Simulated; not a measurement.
KCl with Ag replacing K: Gradients around a point defect

Defect: Ag replacing K, neutral cell, 54 atoms; a supercell of KCl (rock salt type, Fm-3m) built from a structure deposited in the COD, with all atoms left at the host's positions.

```cif
data_K26AgCl27
_symmetry_space_group_name_H-M 'Fm-3m'
_symmetry_Int_Tables_number 225
_cell_length_a 18.8788
_cell_length_b 18.8788
_cell_length_c 18.8788
_cell_angle_alpha 90.000
_cell_angle_beta 90.000
_cell_angle_gamma 90.000
loop_
_atom_site_label
_atom_site_type_symbol
_atom_site_symmetry_multiplicity
_atom_site_Wyckoff_symbol
_atom_site_fract_x
_atom_site_fract_y
_atom_site_fract_z
Ag Ag 4 a 0.0000 0.0000 0.0000
K2 K 48 h 0.1667 0.1667 0.0000
K5 K 32 f 0.3333 0.1667 0.1667
K15 K 24 e 0.5000 0.5000 0.3333
Cl28 Cl 32 f 0.1667 0.1667 0.1667
Cl30 Cl 24 e 0.5000 0.5000 0.1667
Cl32 Cl 48 i 0.5000 0.3333 0.3333
Cl41 Cl 4 b 0.5000 0.5000 0.5000
```

One atom of each set is listed; the run and its k-mesh use a cell of 54 atoms with edges of 13.35, 13.35, 13.35 Å.

The numbers come from a DFT calculation (PBE, plane waves and PAW, scalar-relativistic, 420 eV cutoff, Γ-centred 2×2×2 k-points, Fermi–Dirac smearing 0.01 eV).

C_Q = eQV_zz/h, which is 24.18 MHz for Q = 1 b and V_zz = 10²¹ V/m²; η = (V_xx − V_yy)/V_zz.

Moments used: Q(35Cl) = -81.12 mb; Q(39K) = 60.30 mb. A dash for C_Q marks nuclei without such a moment.

Problem. What gradients do the nuclei at and around the defect feel?

Solution. The run is not spin-polarised.

| site | atoms alike | distance (Å) | V_zz (10²¹ V/m²) | η | C_Q (MHz) |
| --- | --- | --- | --- | --- | --- |
| Ag | 1 | 0.00 | 0.00 | – | – |
| Cl30 | 6 | 3.15 | 3.65 | 0.00 | -7.16 |
| K2 | 12 | 4.45 | 0.063 | 0.87 | 0.092 |
| Cl28 | 8 | 5.45 | -0.065 | 0.00 | 0.128 |
| K15 | 6 | 6.29 | 0.095 | 0.00 | 0.139 |
| Cl32 | 12 | 7.04 | 0.032 | 0.38 | -0.063 |
| K5 | 8 | 7.71 | <0.005 | – | ≈0 |
| Cl41 | 1 | 9.44 | 0.00 | – | 0 |

In the pure host every site is cubic and has no gradient, so all of these come from the defect and its images; values under about 0.05 can also be numerical noise.

The impurity has 6 Cl at 3.15 Å.

The defect repeats with the cell of 54 atoms, so it feels its images. Cl32, K5 and Cl41 lie about as near to a second image as to the first, so V_zz and η there (zeros too) aren't those beside a lone defect. Without spin–orbit coupling (the program notes it for Ag) the gradients can shift by some per cent, and by up to a factor of two, as the program warns. The neighbours have not yet relaxed around the defect (largest force 0.34 eV/Å), and relaxing can change the values around it severalfold. Where η is near 1 the sign of V_zz means little.

Timing: a run of the calculation behind this (54 atoms in its input) took 48 s (wall time) on 4 threads of Arm Neoverse V2, with a peak memory of 5.9 GiB. Command: `dft run input.yaml --threads 4 --pin off --max-ram 8192MiB --backend cpu --events-out ev --progress --plain --runs-dir out`. The machine was shared with other jobs. The program was a development build.
